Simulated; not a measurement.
## The polar optical mode of CsI at 3 GPa, worked through

Computed with an electronic-structure code, DFT PBEsol, scalar-relativistic, plane waves, PAW. Settings: 420 eV plane-wave cutoff, Γ-centred 6×6×6 mesh, fixed occupations. No spin polarisation. Phonons by linear response, acoustic sum rule imposed.

The cell, relaxed at 3 GPa:
Space group Fm-3m (No. 225). a = 7.187 Å, b = 7.187 Å, c = 7.187 Å, α = 90.00°, β = 90.00°, γ = 90.00°
| atom | site | symmetry | x | y | z |
| --- | --- | --- | --- | --- | --- |
| Cs | 4a | m-3m | 0.0000 | 0.0000 | 0.0000 |
| I | 4b | m-3m | 0.5000 | 0.0000 | 0.0000 |

Spin–orbit coupling is left out, which matters for heavy elements.

Linear response gives ν_TO = 92.5 cm⁻¹, Born charges ±1.202 e (positive on Cs) and ε∞ = 3.262. The primitive cell holds 92.825 Å³, and the masses are 132.905 and 126.904 amu.

**Question.** Find ν_LO and the static dielectric constant.

**Answer.** The long-wave field adds a restoring force: ω_LO² − ω_TO² = Z*²e²/(ε_vac ε∞ μV). In these units ν_LO² − ν_TO² = 4.92064×10⁷ Z*²/(μ V ε∞) cm⁻², with μ = m₁m₂/(m₁ + m₂) = 64.918 amu: 3615 cm⁻². So ν_LO = √(92.5² + 3615) = 110.3 cm⁻¹, and the run gives 110.3. Lyddane–Sachs–Teller then gives ε0 = ε∞ (ν_LO/ν_TO)² = 4.64, against 4.64 in the run (it forms both from the same three quantities, so the match checks the arithmetic only). Between ν_TO and ν_LO the dielectric function is negative and an undamped crystal reflects fully: a reststrahlen band from 90.7 to 108.1 μm.

**Question.** What do the Clausius–Mossotti polarisability and the Szigeti charge come to?

**Answer.** With the Lorentz local field, α = (3V/4π)(ε∞ − 1)/(ε∞ + 2) = 9.53 Å³ for the pair, and e_S = 3Z*/(ε∞ + 2) = 0.69 e. The Born charge includes the electrons' response to the dipole's own local field, and e_S takes that enhancement out. The Lorentz field assumes point-like polarisable ions, a fair picture at this small ε∞.

**Question.** How strongly does a slow electron couple to the LO mode?

**Answer.** For one isotropic parabolic band, Fröhlich's constant is α_F = (1/ε∞ − 1/ε0) √(m* Ry/ħω_LO), with Ry = 13.606 eV, ħω_LO = 13.7 meV and m* in free-electron masses: α_F = 0.0911 × 31.54 × √m* = 2.87 √m*. The band mass isn't part of this run; for m* = 0.1, 0.3 and 1 it gives 0.91, 1.57, 2.87. In weak coupling the polaron lies α_F ħω_LO below the band edge (22 meV at m* = 0.3) with a mass m*(1 + α_F/6); past α_F of about 5 or 6 that expansion fails. A semilocal functional's ε∞ tends to be too large, which taken alone lowers α_F.

This rock-salt form isn't the usual stable structure of the compound at low pressure.

Run time: the PBEsol phonon run behind this took 55 s of wall time on one thread (processor not recorded). The program was a development build.
